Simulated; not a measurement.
An 11-atom cell of Sc2Si2O7 started from a crystallographic database, relaxed with r2SCAN. Space group C2/m (No. 12), monoclinic; conventional cell a = 6.514 Å, b = 8.499 Å, c = 4.688 Å, β = 102.8°, 11.50 Å³ an atom. Sc is surrounded by 6 O at 2.09–2.19 Å; Si is surrounded by 4 O at 1.61–1.63 Å; O is surrounded by 2 Si at 1.61 Å; O is surrounded by 1 Si at 1.63 Å and 2 Sc at 2.10 Å; O is surrounded by 1 Si at 1.63 Å and 2 Sc at 2.09–2.19 Å.

```xyz
11
Lattice="3.2569 -4.2493 0.0109 3.2569 4.2493 0.0109 -1.0538 0.0000 4.5681" Properties=species:S:1:pos:R:3 pbc="T T T"
Sc    2.7300   -1.6174    2.2950
Sc    2.7300    1.6174    2.2950
Si    0.5020    0.0000    4.1530
Si    4.9581    0.0000    0.4369
O     0.0000    0.0000    0.0000
O     2.3333    0.0000    1.0159
O     3.1267    0.0000    3.5741
O     0.7855    1.3390    3.2632
O     4.6745    1.3390    1.3268
O     4.6745   -1.3390    1.3268
O     0.7855   -1.3390    3.2632
```

4 runs of a plane-wave code on this cell differ in the functional (and in the settings that go with it). Levels are in eV from each run's valence top; v1 is the last filled band, c1 the first empty one.

Run A, mean stress -5.1 GPa (compression positive):

| point | v5 | v3 | v1 | c1 | c2 | c3 |
| --- | --- | --- | --- | --- | --- | --- |
| Γ | -1.05 | -0.56 | 0.00 | 4.74 | 4.88 | 5.17 |
| Y | -1.26 | -0.76 | -0.20 | 4.28 | 5.03 | 5.07 |
| M | -0.96 | -0.45 | -0.19 | 4.63 | 4.81 | 5.27 |
| A | -0.96 | -0.71 | -0.05 | 4.98 | 5.02 | 5.15 |

Run B, mean stress -1.2 GPa (compression positive):

| point | v5 | v3 | v1 | c1 | c2 | c3 |
| --- | --- | --- | --- | --- | --- | --- |
| Γ | -1.08 | -0.57 | 0.00 | 7.89 | 8.18 | 8.50 |
| Y | -1.33 | -0.79 | -0.20 | 7.52 | 8.33 | 8.35 |
| M | -1.02 | -0.44 | -0.20 | 7.92 | 8.06 | 8.61 |
| A | -1.02 | -0.69 | -0.04 | 8.30 | 8.32 | 8.51 |

Run C, mean stress +4.8 GPa (compression positive):

| point | v5 | v3 | v1 | c1 | c2 | c3 |
| --- | --- | --- | --- | --- | --- | --- |
| Γ | -1.05 | -0.56 | 0.00 | 4.90 | 4.98 | 5.25 |
| Y | -1.24 | -0.75 | -0.19 | 4.41 | 5.14 | 5.14 |
| M | -0.95 | -0.45 | -0.18 | 4.72 | 4.92 | 5.36 |
| A | -0.95 | -0.70 | -0.06 | 5.06 | 5.10 | 5.22 |

Run D, mean stress -0.5 GPa (compression positive):

| point | v5 | v3 | v1 | c1 | c2 | c3 |
| --- | --- | --- | --- | --- | --- | --- |
| Γ | -1.08 | -0.57 | 0.00 | 7.55 | 7.82 | 8.12 |
| Y | -1.32 | -0.78 | -0.20 | 7.16 | 7.96 | 7.98 |
| M | -1.01 | -0.44 | -0.20 | 7.55 | 7.70 | 8.23 |
| A | -1.01 | -0.69 | -0.04 | 7.93 | 7.95 | 8.14 |

Problem. Match the runs to LDA, PBE, DDH-PBE0, PBE0.

Solution. A is LDA, B is DDH-PBE0, C is PBE, D is PBE0. In order of the gap: LDA 4.28, PBE 4.41, PBE0 7.16, DDH-PBE0 7.52 eV.

The values are computed, spin-unpolarised, and not measurements.

The program warns that its thresholds are loose for a hybrid's stress.

The meshes of the hybrids are coarse, so their gaps aren't converged to the digits shown.

Time and hardware: 7 timed runs behind this (inputs of 11 atoms) took 9.8 s to 3.1 min of wall time each (median 50 s), on 4 threads of Arm Neoverse V1. For example: LDA single point, 9.8 s; PBE band structure, 11 s; PBE relaxation, 32 s; r2SCAN relaxation, 50 s; PBE0 single point, 2.4 min. Launch command: `dft run input.yaml --threads 4 --pin off --max-ram 7372MiB --backend cpu --events-out ev --progress --plain --runs-dir out`. This isn't a like-for-like benchmark. The hosts were shared, so the times are rough. The program was a development build.
